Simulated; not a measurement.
**LiAlSiH2O5: field gradients at two levels of theory**

Cell: a Materials Project structure (computed, not necessarily an observed phase).

Space group Pna2_1 (No. 33); a = 10.3792, b = 8.2880, c = 5.0168 Å.

```csv
site,Wyckoff,site symmetry,x,y,z
Li,4a,1,0.1797,0.3207,0.7590
Al,4a,1,0.3385,0.4240,0.2541
Si,4a,1,0.1445,0.1287,0.2536
H13,4a,1,0.9366,0.3419,0.7435
H17,4a,1,0.9942,0.4771,0.5588
O21,4a,1,0.4918,0.3443,0.2028
O25,4a,1,0.2218,0.2864,0.1361
O29,4a,1,0.3055,0.4654,0.5945
O33,4a,1,0.3197,0.6075,0.0723
O37,4a,1,0.0063,0.4205,0.7317
```

One atom of each set is listed.

First run. Level of theory: DFT, PBE, plane waves and PAW, scalar-relativistic, 420 eV cutoff, Γ-centred 2×3×4 k-points, Fermi–Dirac smearing 0.02 eV.

| site | V_zz (10²¹ V/m²) | η |
| --- | --- | --- |
| Al | -0.84 | 0.25 |
| Si | -0.99 | 0.12 |
| H13 | 4.07 | 0.10 |
| H17 | 3.17 | 0.14 |
| O21 | 6.92 | 0.17 |
| O25 | 6.65 | 0.54 |
| O29 | 5.91 | 0.70 |
| O33 | 5.84 | 0.68 |
| O37 | -14.18 | 0.81 |

Second run. The same atoms and settings, except that the functional is r2SCAN and the cutoff is 500 eV.

(1) Given the first result, estimate the second.

Results:

(1) 

```
site    V_zz     η  change of V_zz
  Al   -0.81  0.27           +0.03
  Si   -0.98  0.14           +0.01
 H13    3.99  0.10           -0.08
 H17    3.08  0.15           -0.09
 O21    6.71  0.17           -0.21
 O25    6.52  0.52           -0.13
 O29    5.80  0.67           -0.11
 O33    5.74  0.65           -0.10
 O37  -14.59  0.80           -0.41
```

The largest change of V_zz is on O37, from -14.18 to -14.59. In per cent, |V_zz| changes by -3 on Al, -1 on Si, -3 to -2 on H, -3 to +3 on O (all sites that start above 0.5). Sites with |V_zz| of 0.02 or less aren't listed.

The lattice is static: at room temperature water may turn and average the couplings of its hydrogen.
For the second run: The largest force is 0.6 eV/Å, so the atoms aren't at the calculated equilibrium and relaxing them would move these values. With these PAW files V_zz is typically within 2 to 3 % of all-electron values, but misses above 10 % occur on Al.

Cost: of two timed runs behind this (inputs of 40 atoms), the shorter took 65 s of wall time and the longer 1.9 min, on one thread of Intel Xeon 6975P-C (Granite Rapids). Launch command: `dft run input.yaml --threads 1 --pin off --max-ram 2560MiB --backend cpu --events-out ev --progress --plain --runs-dir out`. The hosts were shared, so the times are rough. The program was a development build.
